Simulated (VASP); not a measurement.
A run of VASP 6.6.1 is set up as follows.

File POSCAR:

```
GaAs
1.0
    3.9908800000      0.0000000000      0.0000000000
   -1.9954400000      3.4562000000      0.0000000000
    0.0000000000      0.0000000000      6.5797500000
Ga As
2 2
Direct
    0.3333300000      0.6666700000      0.0000100000
    0.6666700000      0.3333300000      0.5000100000
    0.3333300000      0.6666700000      0.3739900000
    0.6666700000      0.3333300000      0.8739900000
```

Contents of INCAR.step1:

```
SYSTEM = GaAs
PREC = Accurate
ENCUT = 520
EDIFF = 1E-5
ISMEAR = 0
SIGMA = 0.02
LREAL = .False.
LASPH = .True.
NELM = 100
ALGO = Normal
ISIF = 2
LWAVE = .True.
LCHARG = .False.
GGA = PE
```

The input INCAR.step2:

```
SYSTEM = GaAs
PREC = Accurate
ENCUT = 520
EDIFF = 1E-6
ISMEAR = 0
SIGMA = 0.02
LREAL = .False.
LASPH = .True.
NELM = 100
ALGO = Normal
ISIF = 2
LWAVE = .False.
LCHARG = .False.
GGA = PE
LHFCALC = .True.
HFSCREEN = 0.2
PRECFOCK = Fast
ISTART = 1
```

KPOINTS

```
Automatic mesh
0
Gamma
  6 6 4
  0 0 0
```

Potentials or basis: VASP PAW PBE potentials, release 64 (Ga_d, As).

Run with:

```bash
$ cat potpaw_PBE.64/Ga_d/POTCAR potpaw_PBE.64/As/POTCAR > POTCAR
$ cp INCAR.step1 INCAR
$ mpirun -np 1 vasp_std > vasp.out
$ cp INCAR.step2 INCAR
$ mpirun -np 1 vasp_std > vasp.out
```

(1) What does it give for the band gap on the k mesh?

(2) What does it give for the pressure?

Answers

(1) 1.39 eV, direct.

(2) 0.6 GPa.

Caveat: the PAW data sets were made with another functional, which shifts forces and pressure a little.

Timing: the HSE06 single point behind this (4 atoms in its input) took 90 min (wall time) on one MPI rank of Intel Xeon 6975P-C (Granite Rapids). The host was shared, so the time is rough.
